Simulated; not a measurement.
BN: Si on a B site

Level of theory: DFT LDA, scalar-relativistic, plane waves, PAW. Settings: 420 eV cutoff, 2×2×2 k-mesh, shifted by half a step, Gaussian smearing of 0.01 eV, collinear spin in charge 0 alone.

Host crystal, relaxed:

```
CELL_PARAMETERS angstrom
0.00000 1.79027 1.79027
1.79027 0.00000 1.79027
1.79027 1.79027 0.00000
ATOMIC_POSITIONS crystal
B 0.00000 0.00000 0.00000
N 0.75000 0.75000 0.75000
```

Supercell of 32 atoms, rows in host cell vectors: 1 1 1; -3 1 1; 1 -3 1. Atoms relax at the host's cell from a start displaced at random by 0.06 Å near the defect, so other minima may exist. The cell is small, so energies carry finite-size errors of tenths of an eV. The host's Kohn–Sham gap is 4.39 eV. Charged cells are corrected for image charges with the computed static dielectric tensor (mean 6.7) and aligned with the host's potential at far atoms (alignment terms reach 0.59 eV; the program doubts the alignment in some charges, where it is up to 0.59 eV). No band-filling term is added, and the Fermi level counts from the host's valence band top.

Starting moments were lost in some runs.

Defect: Si on a B site at (0.000, 0.000, 0.000) of the host cell.

Q: Does the neutral defect carry a moment, and how do its surroundings relax?

A: It changes the cell's moment by 0.50 μB (a fraction, from partly filled bands). The nearest neighbours before are 4 N at 1.55 Å; after relaxation the atoms near the site are 4 N at 1.68 Å; the largest move is 0.13 Å.

Q: Charges +1, 0 were computed. Which is stable where in the gap?

A: Among the charges computed the stable one is +1 at the valence band top, changing to 0 at 4.13 eV. In charge 0 the cell has partly filled bands: a level of the defect may be part filled, the carrier may sit in the host's bands, or levels may cross between the k points, so transitions that involve it are doubtful. Without the alignment that the program doubts, the level (+1/0) would lie at 4.73 eV, outside the gap, so these runs don't decide whether the defect changes charge there. Levels between neighbouring charges: (+1/0) 4.13 eV.

Cost: 3 runs of about 4.2 core-minutes in all, on Intel Xeon Processor @ 2.50GHz (Skylake/Cascade Lake) (shared hosts).